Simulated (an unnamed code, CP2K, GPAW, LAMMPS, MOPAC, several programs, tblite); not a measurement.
**What each method gives for ZnCdSeS (P3m1)**

A 4-atom cell of ZnCdSeS (P3m1) from a materials database, relaxed with r2SCAN in the unnamed code, was computed with several methods. The symmetry is P3m1 (No. 156, trigonal); a = 4.043 Å, c = 6.773 Å in the conventional setting, 23.97 Å³ an atom. Around Zn lie 3 S at 2.43 Å and 1 Se at 2.45 Å; around Cd lie 1 S at 2.53 Å and 3 Se at 2.59 Å; around Se lie 1 Zn at 2.45 Å and 3 Cd at 2.59 Å; around S lie 3 Zn at 2.43 Å and 1 Cd at 2.53 Å. The values are computed, spin-unpolarised, and not measurements.

```cif
data_structure
_symmetry_space_group_name_H-M 'P 1'
_symmetry_Int_Tables_number 1
_cell_length_a 4.0429
_cell_length_b 4.0429
_cell_length_c 6.7730
_cell_angle_alpha 90.000
_cell_angle_beta 90.000
_cell_angle_gamma 120.000
_cell_volume 95.88
loop_
_atom_site_label
_atom_site_type_symbol
_atom_site_fract_x
_atom_site_fract_y
_atom_site_fract_z
_atom_site_occupancy
Zn1 Zn 0.33333 0.66667 0.99046 1
Cd1 Cd 0.00000 0.00000 0.51828 1
Se1 Se 0.33333 0.66667 0.35146 1
S1 S 0.00000 0.00000 0.89180 1
```

Gaps and times are for a single point on this cell; volume and bulk modulus come from each method's own relaxation or energy curve at fixed shape, which is too stiff where a cell has free coordinates or axes. Times are rough, from shared hosts (Arm Neoverse V1), and each method has its own mesh and cell size. A dagger marks a closed or tiny gap in a crystal that DFT finds insulating: a failure of the method or a wrong SCF state. A double dagger marks a value from a curve with shape and coordinates held. PM6 (MOPAC), PM7 (MOPAC), GFN1-xTB (tblite), GFN2-xTB (tblite) treat a cluster of cells at its zone centre, which samples few k points: where these miss a band edge, the gap comes out too large for that reason alone. Gaps from k meshes are read at a limited set of points (mesh, symmetry points, PBE's band edges), so each method's own least gap may be somewhat smaller. Force fields have no electrons; where one was fitted to this phase, its volume and modulus reflect the fit. xTB and the PM methods were fitted mostly to molecules, and can miss a solid's gap by electronvolts. Minimal bases can be far off for gaps. GLLB-SC's gap includes the derivative discontinuity. d marks a direct gap, i an indirect one (no mark: not told apart), a dash a value that wasn't computed or didn't pass its checks.

| method | kind | gap (eV) | own volume (Å³/atom) | bulk modulus (GPa) | atoms computed | processor time |
| --- | --- | --- | --- | --- | --- | --- |
| CdTeZnSeHgS0.sw (LAMMPS) | force field | – | 23.60 | 69‡ | 4 | – |
| light PBE (260 eV and a coarse mesh) | light plane-wave | 0.69 d | – | – | 4 | 3.7 s |
| GFN1-xTB (tblite) | tight binding | 0.00† | 26.03‡ | 42‡ | 72 | – |
| GFN2-xTB (tblite) | tight binding | 1.01 | 25.41‡ | 34‡ | 72 | – |
| PM7 (MOPAC) | semi-empirical | 3.68 | 25.73‡ | 108‡ | 72 | – |
| PM6 (MOPAC) | semi-empirical | 1.86 | – | – | 72 | – |
| PBE/SZV (CP2K) | small basis | 0.97 d | 24.87‡ | 68‡ | 4 | – |
| PBE | semilocal | 0.66 d | 24.73 | 55‡ | 4 | 23 s |
| PBE/DZVP (CP2K) | small basis | 0.64 d | 24.99‡ | 55‡ | 4 | – |
| PBE/single zeta (GPAW) | small basis | 0.57 d | – | – | 4 | – |
| r2SCAN | semilocal | 1.15 d | 23.97 | 63‡ | 4 | 65 s |
| GLLB-SC (GPAW) | model potential | 1.54 | – | – | 4 | – |

Against r2SCAN (1.15 eV) and with closed or daggered gaps left aside, the nearest gap at the points sampled is that of GFN2-xTB (tblite) (-0.14 eV) and the farthest that of PM7 (MOPAC) (+2.53 eV). r2SCAN is only a yardstick of convenience: semilocal gaps usually lie below measured ones, which GLLB-SC and hybrids aim to mend.

Volumes against r2SCAN's: CdTeZnSeHgS0.sw (LAMMPS) -1.5 %, PBE +3.2 %.

Spin-orbit coupling is left out.
